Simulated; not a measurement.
**MnPt3: equation of state with PBE**

The system is MnPt3.

```xyz
4
Lattice="3.9000 0.0000 0.0000 0.0000 3.9000 0.0000 0.0000 0.0000 3.9000" Properties=species:S:1:pos:R:3 pbc="T T T"
Pt    1.9500    1.9500    0.0000
Pt    1.9500    0.0000    1.9500
Pt    0.0000    1.9500    1.9500
Mn    0.0000    0.0000    0.0000
```

| Item | Value |
| --- | --- |
| Program | unnamed code |
| Task | equation of state |
| Functional | PBE |
| Potentials or basis | all-electron LAPW, scalar-relativistic |
| Basis error allowed | 0.001 eV/atom |
| k mesh | 7 × 7 × 7 |
| Occupations | fermi-dirac, width 0.05 eV |
| Spin | collinear spin, ferromagnetic start |
| Starting moments | [0.0, 0.0, 0.0, 4.0] μB |

* Equilibrium volume: 15.14 Å³/atom
* Bulk modulus: 219 GPa
* Pressure derivative of the bulk modulus: 5.3

Energy against volume, from the lowest point:
```csv
volume (Å³/atom),energy (meV/atom)
13.940,76.81
14.237,41.58
14.533,17.89
14.830,4.42
15.126,0.00
15.423,3.57
15.720,14.20
```

All runs of the series together: 2.8 min on 4 threads of Arm Neoverse V2, with other jobs on the host.

The run has no spin-orbit coupling, so splittings on Pt are missing. PBE usually gives volumes a little too large and moduli too small.
